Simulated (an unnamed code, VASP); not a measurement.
## NbH2 in VASP and in the unnamed code

```xyz
3
Lattice="0.0000 2.2800 2.2800 2.2800 0.0000 2.2800 2.2800 2.2800 0.0000" Properties=species:S:1:pos:R:3 pbc="T T T"
Nb    0.0000    0.0000    0.0000
H     1.1400    1.1400    1.1400
H     3.4200    3.4200    3.4200
```

Alike in both runs: functional PBE; k mesh 14 × 14 × 14; occupations gaussian, width 0.1 eV; no spin polarisation.

The unnamed code relaxed the structure, and its values are those at the end. VASP's run is a single point on that final structure, the one shown.

|  | VASP | unnamed code |
| --- | --- | --- |
| version | VASP 6.6.1 | unnamed code |
| potentials or method | VASP PAW PBE potentials, release 64 (Nb_sv, H) | scalar-relativistic, plane waves, PAW |
| plane-wave cutoff (eV) | 520 | 420 |
| valence electrons in the cell | 15 | 15 |

The unnamed code gave:

| Item | Value |
| --- | --- |
| gap on the k mesh at the Fermi level (eV) | none |
| pressure (GPa) | 0.0 |

Task: What did VASP give for the same quantities?

Result: gap on the k mesh at the Fermi level (eV): none; pressure (GPa): -0.5.

A gap of «none» marks a metal or a gap that the smearing closes.

Time and hardware:

- unnamed code: 6.4 s of wall time on 2 threads of an Arm Neoverse V1, started by `dft run input.yaml --threads 2 --pin off --max-ram 5120MiB --backend cpu --events-out ev --progress --plain --runs-dir out`.

Each time is that of a single run on a shared host, so it is rough. The unnamed code's time covers its whole relaxation, of 4 steps. The unnamed code was a development build.
